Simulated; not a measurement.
CaGdAlO4: what a change of kpoints.mp_grid.grid does

Level of theory: PBE+U (Gd 6 eV), collinear spin, scalar-relativistic; plane waves to 420 eV (PAW set soft_2), k-mesh 8×8×8. These are the settings of the reference run.

Cell:

```
Al Ca Gd O
1.0
    -1.84592    1.84592    5.99992
     1.84592   -1.84592    5.99992
     1.84592    1.84592   -5.99992
Al Ca Gd O
1 1 1 4
Direct
  0.00658 0.00658 0.00000
  0.64362 0.64362 0.00000
  0.35817 0.35817 0.00000
  0.83209 0.83209 0.00000
  0.16843 0.16843 0.00000
  0.49556 0.99556 0.50000
  0.99556 0.49556 0.50000
```

The reference run of this cell is solved again as a single point with these keys changed:

| key | reference run | changed run |
| --- | --- | --- |
| kpoints.mp_grid.grid | [8, 8, 8] | [6, 6, 6] |

Question: How far do the results move?

Answer: 

```
                                    quantity  reference run  changed run
energy, changed less reference (meV an atom)              0          0.0
                              pressure (GPa)            0.0          0.0
                        largest force (eV/Å)           0.00         0.00
                        gap on the mesh (eV)           3.28         3.28
                     moment of the cell (μB)           7.00         7.00
```

The results hardly move, so this setting matters little here. It took 15 iterations.

Caveats: the reference run: open f or d shells may hold a state above the lowest; a single point, atoms not relaxed again; semilocal functionals make gaps too small and can close them.

Cost: of two timed runs behind this (inputs of 7 atoms), the shorter took 5.9 s of wall time and the longer 79 s, on 8 threads of Arm Neoverse V1. Among them: PBE+U cell relaxation, 79 s. Launch command: `dft run input.yaml --threads 8 --pin off --max-ram 14336MiB --backend cpu --events-out ev --progress --plain --runs-dir out`. The hosts were shared, so the times are rough. The program was a development build.
